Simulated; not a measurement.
Input and command of a plane-wave DFT calculation:

```yaml
crystal:
  lattice:
    - [1.9876862757, 1.1475912063, 5.24761059]
    - [-1.9876862757, 1.1475912063, 5.24761059]
    - [0.0, -2.2951824126, 5.24761059]
  atoms:
    - { symbol: Ca, position: [0.0, 0.0, 0.0] }
    - { symbol: Ge, position: [0.798524, 0.798524, 0.798524] }
    - { symbol: Ge, position: [0.201476, 0.201476, 0.201476] }
basis:
  ecutwfc: 420
kpoints:
  mp_grid: { grid: [12, 12, 12] }
hamiltonian:
  xc: pbe
scf:
  occupations: { method: gaussian, width: 0.1 }
output:
  forces: true
  stress: true
  eigenvalues: true
relax:
  adjacent_minimum: "off"
  f_tol: 0.01
  max_steps: 80
  cell: { stress_tol: 0.05 }
```

```bash
dft run input.yaml --threads 1 --pin off --max-ram 2560MiB --backend cpu --events-out ev --progress --plain --runs-dir out
```

Processor: Arm Neoverse V2, 1 thread, on a host shared with other jobs.

Problem. How long does it run, and how much memory does it take?

Solution. About 78 s on 1 thread of Arm Neoverse V2, with other jobs on the host, peak memory 0.53 GiB. It solves 23 bands at 189 k points (the mesh reduced by the symmetry that the task leaves, which can be less than the crystal's) with about 1451 plane waves (on the last cell), in 30 SCF iterations over 5 ionic steps.
